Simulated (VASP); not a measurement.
# GaAs (P6_3mc) in VASP: notebook

One crystal, GaAs, is run at these levels: PBE, PBE+D3(BJ); tasks: relaxation of cell and atoms.

Program: VASP 6.6.1. These are calculated values, not measurements. Logs are shortened: lines on timing, memory, paths and dates and some standing lists are left out, and cuts for length are marked.

### 1 The crystal as given

It takes space group P6_3mc (No. 186, hexagonal). The conventional cell has a = 3.994 Å, b = 3.994 Å, c = 6.586 Å, α = 90.00°, β = 90.00°, γ = 120.00°. Around Ga (site symmetry 3m) lie 4 As at 2.45 to 2.46 Å. As (site symmetry 3m) has 4 Ga at 2.45 to 2.46 Å as nearest neighbours.

Measurements of this composition are mostly on another form, of space group No. 216.

### 2 Relaxation of cell and atoms, PBE

Contents of INCAR:

```
SYSTEM = GaAs
PREC = Accurate
ENCUT = 600
EDIFF = 1E-7
ISMEAR = 0
SIGMA = 0.1
LREAL = .FALSE.
LASPH = .TRUE.
NELM = 100
ALGO = Normal
ISIF = 3
LWAVE = .FALSE.
LCHARG = .FALSE.
GGA = PE
IBRION = 2
NSW = 90
EDIFFG = -0.005
```

Contents of KPOINTS:

```
regular mesh
0
G
  12 12 6
  0 0 0
```

Contents of POSCAR:

```
GaAs
1.0
    3.9935904400      0.0000000000      0.0000000000
   -1.9967952200      3.4585507800      0.0000000000
    0.0000000000      0.0000000000      6.5861091900
Ga As
2 2
Direct
    0.3333333300      0.6666666700      0.9999841000
    0.6666666700      0.3333333300      0.4999841000
    0.3333333300      0.6666666700      0.3740159000
    0.6666666700      0.3333333300      0.8740159000
```

Potentials or basis: VASP PAW PBE potentials, release 64 (Ga_d, As).

Started as:

```
> cat potpaw_PBE.64/Ga_d/POTCAR potpaw_PBE.64/As/POTCAR > POTCAR
> mpirun -np 1 vasp_std > vasp.out
```

OUTCAR:

```text
SYSTEM = GaAs
   PREC = Accurate
   ENCUT = 600
   EDIFF = 1E-7
   ISMEAR = 0
   LREAL = .FALSE.
   LASPH = .TRUE.
   NELM = 100
   ISIF = 3
   GGA = PE
   IBRION = 2
   NSW = 90
   EDIFFG = -0.005

 ion  position               nearest neighbor table
   1  0.333  0.667  1.000-   4 2.45   4 2.45   4 2.45   3 2.46
   2  0.667  0.333  0.500-   3 2.45   3 2.45   3 2.45   4 2.46
   3  0.333  0.667  0.374-   2 2.45   2 2.45   2 2.45   1 2.46
   4  0.667  0.333  0.874-   1 2.45   1 2.45   1 2.45   2 2.46

  LATTYP: Found a hexagonal cell.
 ALAT       =     3.9935904400
 C/A-ratio  =     1.6491699109

  Lattice vectors:

 A1 = (   3.9935904400,   0.0000000000,   0.0000000000)
 A2 = (  -1.9967952200,   3.4585507800,   0.0000000000)
 A3 = (   0.0000000000,   0.0000000000,   6.5861091900)

Analysis of symmetry for initial positions (statically):
=====================================================================
 Subroutine PRICEL returns:
 Original cell was already a primitive cell.

 Routine SETGRP: Setting up the symmetry group for a
 hexagonal supercell.

 Subroutine GETGRP returns: Found 12 space group operations
 (whereof  6 operations were pure point group operations)
 out of a pool of 24 trial point group operations.

The static configuration has the point symmetry C_3v.
 The point group associated with its full space group is C_6v.

Analysis of symmetry for dynamics (positions and initial velocities):
=====================================================================
 Subroutine PRICEL returns:
 Original cell was already a primitive cell.

 Routine SETGRP: Setting up the symmetry group for a
 hexagonal supercell.

 Subroutine GETGRP returns: Found 12 space group operations
 (whereof  6 operations were pure point group operations)
 out of a pool of 24 trial point group operations.

The dynamic configuration has the point symmetry C_3v.
 The point group associated with its full space group is C_6v.

 Subroutine INISYM returns: Found 12 space group operations
 (whereof  6 operations are pure point group operations),
 and found     1 'primitive' translations

----------------------------------------------------------------------------------------

                                     Primitive cell

  volume of cell :      90.9676

  direct lattice vectors                    reciprocal lattice vectors
     3.993590440  0.000000000  0.000000000     0.250401240  0.144569223  0.000000000
    -1.996795220  3.458550780  0.000000000     0.000000000  0.289138447  0.000000000
     0.000000000  0.000000000  6.586109190     0.000000000  0.000000000  0.151834713

  length of vectors
     3.993590440  3.993590446  6.586109190     0.289138447  0.289138447  0.151834713

  position of ions in fractional coordinates (direct lattice)
     0.333333330  0.666666670  0.999984100
     0.666666670  0.333333330  0.499984100
     0.333333330  0.666666670  0.374015900
     0.666666670  0.333333330  0.874015900

  ion indices of the primitive-cell ions
   primitive index   ion index
                 1           1
                 2           2
                 3           3
                 4           4

----------------------------------------------------------------------------------------

 KPOINTS: regular mesh

Automatic generation of k-mesh.
 Grid dimensions read from file:
 generate k-points for:   12   12    6

 Generating k-lattice:

  Cartesian coordinates                     Fractional coordinates (reciprocal lattice)
     0.020866770  0.012047435  0.000000000     0.083333333  0.000000000  0.000000000
     0.000000000  0.024094871  0.000000000     0.000000000  0.083333333  0.000000000
     0.000000000  0.000000000  0.025305786     0.000000000  0.000000000  0.166666667

  Length of vectors
     0.024094871  0.024094871  0.025305786

  Shift w.r.t. Gamma in fractional coordinates (k-lattice)
     0.000000000  0.000000000  0.000000000

 Subroutine IBZKPT returns following result:
 ===========================================

 Found     76 irreducible k-points:

 Following reciprocal coordinates:
            Coordinates               Weight
  0.000000  0.000000  0.000000      1.000000
  0.083333 -0.000000  0.000000      6.000000
  0.166667  0.000000  0.000000      6.000000
  0.250000  0.000000  0.000000      6.000000
  0.333333 -0.000000  0.000000      6.000000
  0.416667  0.000000  0.000000      6.000000
[... 16 lines left out ...]
  0.250000  0.000000  0.166667     12.000000
  0.333333 -0.000000  0.166667     12.000000
 [... further k-points ...]
   k-points           NKPTS =     76   k-points in BZ     NKDIM =     76   number of bands    NBANDS=     22
   number of dos      NEDOS =    301   number of ions     NIONS =      4
   total plane-waves  NPLWV =  55296
   dimension x,y,z NGX =    32 NGY =   32 NGZ =   54
   dimension x,y,z NGXF=    64 NGYF=   64 NGZF=  108
   ions per type =               2   2
   NGX,Y,Z   is equivalent  to a cutoff of  13.32, 13.32, 13.63 a.u.
   NGXF,Y,Z  is equivalent  to a cutoff of  26.64, 26.64, 27.26 a.u.
 SYSTEM =  GaAs
   PREC   = accura    normal or accurate (medium, high low for compatibility)
   ISTART =      0    job   : 0-new  1-cont  2-samecut
   ICHARG =      2    charge: 1-file 2-atom 10-const
   ISPIN  =      1    spin polarized calculation?
   LNONCOLLINEAR =      F non collinear calculations
   LSORBIT =      F    spin-orbit coupling
   LASPH  =      T    aspherical Exc in radial PAW
   ENCUT  =  600.0 eV  44.10 Ry    6.64 a.u.   7.98  7.98 13.15*2*pi/ulx,y,z
   NELM   =    100;   NELMIN=  2; NELMDL= -5     # of ELM steps
   EDIFF  = 0.1E-06   stopping-criterion for ELM
   LREAL  =      F    real-space projection
   EDIFFG = -.5E-02   stopping-criterion for IOM
   NSW    =     90    number of steps for IOM
   IBRION =      2    ionic relax: 0-MD 1-quasi-New 2-CG
   NFREE  =      1    steps in history (QN), initial steepest desc. (CG)
   ISIF   =      3    stress and relaxation
   ISYM   =      2    0-nonsym 1-usesym 2-fastsym
   POTIM  = 0.5000    time-step for ionic-motion
   TEBEG  =    0.0;   TEEND  =   0.0 temperature during run
   PSTRESS=    0.0 pullay stress
   NELECT =      36.0000    total number of electrons
   NUPDOWN=      -1.0000    fix difference up-down
   EMIN   =  10.00;   EMAX   =-10.00  energy-range for DOS
   EFERMI =   0.00;   METHOD = LEGACY
   ISMEAR =     0;   SIGMA  =   0.10  broadening in eV -4-tet -1-fermi 0-gaus
   EFERMI_NEDOS =   21; number of points for ismear=-14 and -15
   IALGO  =     38    algorithm
   IMIX   =      4    mixing-type and parameters
     AMIX     =   0.40;   BMIX     =  1.00
     AMIX_MAG =   1.60;   BMIX_MAG =  1.00
  volume/ion in A,a.u.               =      22.74       153.47
  Fermi-wavevector in a.u.,A,eV,Ry     =   1.201933  2.271323 19.655549  1.444642
  Thomas-Fermi vector in A             =   2.337728
   LORBIT       =      0    0 simple, 1 ext, 2 COOP (PROOUT), +10 PAW based schemes
   GGA     = PE    functional components
   LHFCALC =     F    Hartree Fock is set to
   AEXX    =    0.0000 exact exchange contribution
   IVDW    =     0    specifies the selected vdW correction
   LEPSILON=     F    determine dielectric tensor
   LRPA    =     F    only Hartree local field effects (RPA)
 conjugate gradient relaxation of ions
 non-spin polarized calculation
 Gauss-broadening in eV      SIGMA  =   0.10
  energy-cutoff  :      600.00
  volume of cell :       90.97
 maximum number of plane-waves:      3056
 NGX is ok and might be reduce to    32
   NGX = 15   NGY = 15   NGZ = 27

--------------------------------------- Ionic step        1  -------------------------------------------

 number of electron      35.9999993 magnetization

 Free energy of the ion-electron system (eV)
  ---------------------------------------------------
  ext. energy  EPLUGINS =         0.00000000
  ---------------------------------------------------
  free energy    TOTEN  =       -16.46867419 eV

  energy without entropy =      -16.46867351  energy(sigma->0) =      -16.46867385

------------------------ aborting loop because EDIFF is reached ----------------------------------------

  FORCE on cell =-STRESS in cart. coord.  units (eV):
  Direction    XX          YY          ZZ          XY          YZ          ZX
  --------------------------------------------------------------------------------------
  -------------------------------------------------------------------------------------
  Total        1.6765517      1.6765517      1.6472615      0.0000000     -0.0000000      0.0000000
  in kB       29.5284692     29.5284694     29.0125912      0.0000000     -0.0000000      0.0000000
  external PRESSURE =      29.3565099 kB  Pullay stress =       0.0000000 kB

 VOLUME and BASIS-vectors are now :
 -----------------------------------------------------------------------------
  energy-cutoff  :      600.00
  volume of cell :       90.97
      direct lattice vectors                 reciprocal lattice vectors
     3.993590440  0.000000000  0.000000000     0.250401240  0.144569223  0.000000000
    -1.996795220  3.458550780  0.000000000     0.000000000  0.289138447  0.000000000
     0.000000000  0.000000000  6.586109190     0.000000000  0.000000000  0.151834713
[... 229 lines left out ...]
 POSITION                                       TOTAL-FORCE (eV/Angst)
 -----------------------------------------------------------------------------------
     -0.00000      2.33955      6.68174        -0.000000      0.000000     -0.002105
      2.02611      1.16978      3.34083         0.000000      0.000000     -0.002105
     -0.00000      2.33955      2.49908        -0.000000     -0.000000      0.002105
      2.02611      1.16978      5.83999         0.000000     -0.000000      0.002105
 -----------------------------------------------------------------------------------
    total drift:                               -0.000009      0.000005      0.000821

  FREE ENERGIE OF THE ION-ELECTRON SYSTEM (eV)
  ---------------------------------------------------
  free  energy   TOTEN  =       -16.5044277524 eV

  energy  without entropy=      -16.5043152662  energy(sigma->0) =      -16.50437151

--------------------------------------- Ionic step        8  -------------------------------------------

 number of electron      35.9999996 magnetization

 Free energy of the ion-electron system (eV)
  ---------------------------------------------------
  ext. energy  EPLUGINS =         0.00000000
  ---------------------------------------------------
  free energy    TOTEN  =       -16.50442834 eV

  energy without entropy =      -16.50431495  energy(sigma->0) =      -16.50437164

 E-fermi :   3.6584     XC(G=0):  -9.3577

 val. band max:        3.5619237636   @ k =   0.0000   0.0000   0.0000
 cond. band min:       3.7169939791   @ k =   0.0000   0.0000   0.0000
 fundamental gap:      0.1550702155
 Fermi energy:         3.6584150066

 k-point     1 :       0.0000    0.0000    0.0000
  band No.  band energies     occupation
      1     -11.3223      2.00000
      2     -11.2586      2.00000
      3     -11.2560      2.00000
      4     -11.2560      2.00000
      5     -11.2454      2.00000
      6     -11.2454      2.00000
[... 14 lines left out ...]
     21       7.0451      0.00000
     22       7.0451      0.00000
[... 552 lines left out ...]
  band No.  band energies     occupation
      1     -11.3410      2.00000
      2     -11.3108      2.00000
      3     -11.2442      2.00000
      4     -11.2423      2.00000
      5     -11.2282      2.00000
      6     -11.2278      2.00000
[... 14 lines left out ...]
     21       7.2699      0.00000
     22       8.3502      0.00000

 [... further k-points ...]

------------------------ aborting loop because EDIFF is reached ----------------------------------------

  FORCE on cell =-STRESS in cart. coord.  units (eV):
  Direction    XX          YY          ZZ          XY          YZ          ZX
  --------------------------------------------------------------------------------------
  -------------------------------------------------------------------------------------
  Total        0.0092729      0.0092729     -0.0046045      0.0000000      0.0000000      0.0000000
  in kB        0.1563384      0.1563384     -0.0776314      0.0000000      0.0000000      0.0000000
  external PRESSURE =       0.0783484 kB  Pullay stress =       0.0000000 kB

 VOLUME and BASIS-vectors are now :
 -----------------------------------------------------------------------------
  energy-cutoff  :      600.00
  volume of cell :       95.03
      direct lattice vectors                 reciprocal lattice vectors
     4.052384508  0.000000000  0.000000000     0.246768291  0.142471739  0.000000000
    -2.026192254  3.509467937 -0.000000000    -0.000000000  0.284943478  0.000000000
     0.000000000 -0.000000000  6.682011524    -0.000000000  0.000000000  0.149655534

 POSITION                                       TOTAL-FORCE (eV/Angst)
 -----------------------------------------------------------------------------------
     -0.00000      2.33965      6.68197         0.000000      0.000000     -0.003406
      2.02619      1.16982      3.34097        -0.000000      0.000000     -0.003406
     -0.00000      2.33965      2.49911        -0.000000     -0.000000      0.003406
      2.02619      1.16982      5.84011        -0.000000     -0.000000      0.003406
 -----------------------------------------------------------------------------------
    total drift:                               -0.000009      0.000005     -0.001087

  FREE ENERGIE OF THE ION-ELECTRON SYSTEM (eV)
  ---------------------------------------------------
  free  energy   TOTEN  =       -16.5044283386 eV

  energy  without entropy=      -16.5043149512  energy(sigma->0) =      -16.50437164

 reached required accuracy - stopping structural energy minimisation
```

Run time: 4.6 min. Hardware: 1 thread of Intel Xeon 6975P-C (Granite Rapids), shared host; peak memory 0.35 GiB.

Results:

| Item | Value |
| --- | --- |
| Free energy | -16.5044 eV |
| Relaxed volume | 23.76 Å³/atom |
| Relaxed cell | a = 4.052 Å, b = 4.052 Å, c = 6.682 Å, α = 90.00°, β = 90.00°, γ = 120.00° |
| Space group after relaxing (to 0.05 Å) | P6_3mc (No. 186) |
| Energy gained by relaxing | 8.9 meV/atom |
| Ionic steps | 8 |
| Pressure after relaxing | 0.0 GPa |
| Largest force after relaxing | 0.003 eV/Å |
| Band gap on the k mesh | 0.16 eV, direct |

Forces on the atoms (eV/Å):
```
Ga   0.000  0.000 -0.003
Ga   0.000  0.000 -0.003
As   0.000  0.000  0.003
As   0.000  0.000  0.003
```

The path:
```csv
step,energy change (eV),largest force (eV/Å),pressure (GPa),volume (Å³)
1,0.0000,0.0128,2.94,90.97
2,-0.0314,0.0174,-0.90,96.56
3,-0.0357,0.0104,0.00,95.04
4,-0.0357,0.0109,-0.06,95.12
5,-0.0358,0.0010,0.02,95.01
6,-0.0358,0.0044,-0.02,95.04
7,-0.0358,0.0021,0.04,95.02
8,-0.0358,0.0034,0.01,95.03
```

Final structure:
```xyz
4
Lattice="4.0524 0.0000 0.0000 -2.0262 3.5095 0.0000 0.0000 0.0000 6.6820" Properties=species:S:1:pos:R:3 pbc="T T T"
Ga    0.0000    2.3396    6.6820
Ga    2.0262    1.1698    3.3410
As    0.0000    2.3396    2.4991
As    2.0262    1.1698    5.8401
```

### 3 Relaxation of cell and atoms, PBE+D3(BJ)

Changes to INCAR since step 2:

```diff
@@ -14,2 +14,3 @@
 GGA = PE
+IVDW = 12
 IBRION = 2
```

KPOINTS is that of step 2.

POSCAR is that of step 2.

Potentials or basis: VASP PAW PBE potentials, release 64 (Ga_d, As).

Started as:

```
> cat potpaw_PBE.64/Ga_d/POTCAR potpaw_PBE.64/As/POTCAR > POTCAR
> mpirun -np 1 vasp_std > vasp.out
```

Run time: 2.4 min. Hardware: 1 thread of Intel Xeon 6975P-C (Granite Rapids), shared host; peak memory 0.36 GiB.

Results (log left out):

| Item | Value |
| --- | --- |
| Free energy | -17.7568 eV |
| Relaxed volume | 22.91 Å³/atom |
| Relaxed cell | a = 4.003 Å, b = 4.003 Å, c = 6.602 Å, α = 90.00°, β = 90.00°, γ = 120.00° |
| Space group after relaxing (to 0.05 Å) | P6_3mc (No. 186) |
| Energy gained by relaxing | 0.3 meV/atom |
| Ionic steps | 3 |
| Pressure after relaxing | 0.0 GPa |
| Largest force after relaxing | 0.004 eV/Å |
| Band gap on the k mesh | 0.42 eV, direct |
| Dispersion energy per atom | -0.319 eV |

Forces in eV/Å, atoms in the order of the input:
```
Ga   0.000  0.000  0.004
Ga   0.000  0.000  0.004
As   0.000  0.000 -0.004
As   0.000  0.000 -0.004
```

Step by step:
```
step  energy change (eV)  largest force (eV/Å)  pressure (GPa)  volume (Å³)
   1              0.0000                0.0165            0.50        90.97
   2             -0.0009                0.0021           -0.20        91.91
   3             -0.0010                0.0038            0.00        91.63
```

Final structure:
```
Ga As
1.0
     4.00334    0.00000    0.00000
    -2.00167    3.46699    0.00000
     0.00000    0.00000    6.60193
Ga As
2 2
Direct
  0.33333 0.66667 0.00007
  0.66667 0.33333 0.50007
  0.33333 0.66667 0.37393
  0.66667 0.33333 0.87393
```

Levels at points of the mesh, in eV from the valence-band top:
```
           k point  band 16  band 17  band 18  band 19  band 20  band 21
(0.00, 0.00, 0.00)    -0.19     0.00     0.00     0.42     0.69     3.48
(0.50, 0.00, 0.00)    -2.69    -2.40    -1.21     1.33     2.27     3.78
(0.00, 0.00, 0.50)    -0.70    -0.70    -0.70     1.41     1.41     4.29
(0.50, 0.00, 0.50)    -2.19    -2.07    -2.07     1.27     1.27     2.92
```
